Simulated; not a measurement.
# LaRu3Si2 (P6/mmm, relaxed from a LaSi2Ru3-type start): equation of state

The task here is to estimate one member of a computed series from the others.

Computed with an electronic-structure code (DFT r²SCAN, scalar-relativistic, plane waves, PAW, unless a step's input says otherwise).

## The system as given

It takes space group P6/mmm (No. 191, hexagonal). Conventional cell: a = 5.945 Å, b = 5.945 Å, c = 3.270 Å, α = 90.00°, β = 90.00°, γ = 120.00°. La (site symmetry 6/mmm) has 2 La at 3.27 Å and 12 Ru at 3.39 Å and 6 Si at 3.43 Å as nearest neighbours. Si (site symmetry -6m2) has 6 Ru at 2.37 Å and 3 La at 3.43 Å as nearest neighbours. Ru (site symmetry mmm) has 4 Si at 2.37 Å as nearest neighbours.

Structure file:

```cif
data_structure
_symmetry_space_group_name_H-M 'P6/mmm'
_symmetry_Int_Tables_number 191
_cell_length_a 5.9452
_cell_length_b 5.9452
_cell_length_c 3.2697
_cell_angle_alpha 90.000
_cell_angle_beta 90.000
_cell_angle_gamma 120.000
_cell_volume 100.09
loop_
_atom_site_label
_atom_site_type_symbol
_atom_site_symmetry_multiplicity
_atom_site_Wyckoff_symbol
_atom_site_fract_x
_atom_site_fract_y
_atom_site_fract_z
_atom_site_occupancy
La1 La 1 a 0.00000 0.00000 0.00000 1
Si1 Si 2 c 0.33333 0.66667 0.00000 1
Ru1 Ru 3 g 0.50000 0.00000 0.50000 1
```

An earlier run at r²SCAN left this cell at 16.681 Å³/atom and 0.00 GPa (6×6×4 mesh).

Volume factors to run: 0.980, 1.020, 0.960, 1.040, 1.070.

Set-up of the first run:

The input, input.yaml:

```yaml
crystal:
  lattice:
    - [5.9052921398, 1.0e-10, 0.0]
    - [-2.95264607, 5.1141330098, 0.0]
    - [0.0, 0.0, 6.4955690713]
  atoms:
    - { symbol: La, position: [0.0, 0.0, 0.0] }
    - { symbol: La, position: [0.0, 0.0, 0.5] }
    - { symbol: Si, position: [0.3333333333, 0.6666666667, 0.0] }
    - { symbol: Si, position: [0.6666666667, 0.3333333333, 0.5] }
    - { symbol: Si, position: [0.6666666667, 0.3333333333, 0.0] }
    - { symbol: Si, position: [0.3333333333, 0.6666666667, 0.5] }
    - { symbol: Ru, position: [0.5, 1.0, 0.25] }
    - { symbol: Ru, position: [0.5, 0.5, 0.75] }
    - { symbol: Ru, position: [0.0, 0.5, 0.25] }
    - { symbol: Ru, position: [0.5, 0.0, 0.75] }
    - { symbol: Ru, position: [0.5, 0.5, 0.25] }
    - { symbol: Ru, position: [1.0, 0.5, 0.75] }
basis:
  ecutwfc: 500
  ecutrho_ratio: 4
kpoints:
  mp_grid: { grid: [6, 6, 4] }
hamiltonian:
  xc: r2scan
scf:
  occupations: { method: gaussian, width: 0.05 }
output:
  forces: true
  stress: true
  eigenvalues: true
relax:
  f_tol: 0.01
  max_steps: 40
  cell: { stress_tol: 0.1, fix: [volume] }
```

On the command line:

```sh
$ dft run input.yaml --threads 4 --pin off --max-ram 8192MiB --backend cpu --events-out ev --progress --plain --runs-dir out
```

Among the steps run: Scaling the volume by 0.980; Volume × 1.020; Volume × 0.960; Scaling the volume by 1.040; Volume × 1.070.

One table of the session follows, with a row left open; its other results are not shown here.

It belongs to the step «The fit». 

```
volume (Å³/atom)  energy (meV/atom)  pressure (GPa)
          16.014              16.29            8.07
          16.347                  ?               ?
          16.681               0.00            0.00
          17.015               3.62           -3.44
          17.348              14.01           -6.52
          17.849              40.82          -10.56
```

Estimate the missing values for volume (Å³/atom) = 16.347.

Worked estimate for «energy (meV/atom)». A straight line through the neighbours (16.014, 16.29) and (16.681, 0.00) gives 16.29 + (0.00 − 16.29) × (16.347 − 16.014) / (16.681 − 16.014) = 8.16; a parabola fitted to 3 rows on both sides gives 4.24.

**Answer.** energy (meV/atom): 3.94; pressure (GPa): 3.82. In «energy (meV/atom)» the line misses by +4.22 and the parabola by +0.30.

Wall-clock times with 12 atoms in the input, where recorded: r2SCAN fixed-volume relaxation (5 runs), 27 to 42 s each; r2SCAN single point, 44 s. They ran on 4 threads of Intel Xeon 6975P-C (Granite Rapids). This isn't a like-for-like benchmark. The hosts were shared, so the times are rough. The program was a development build.
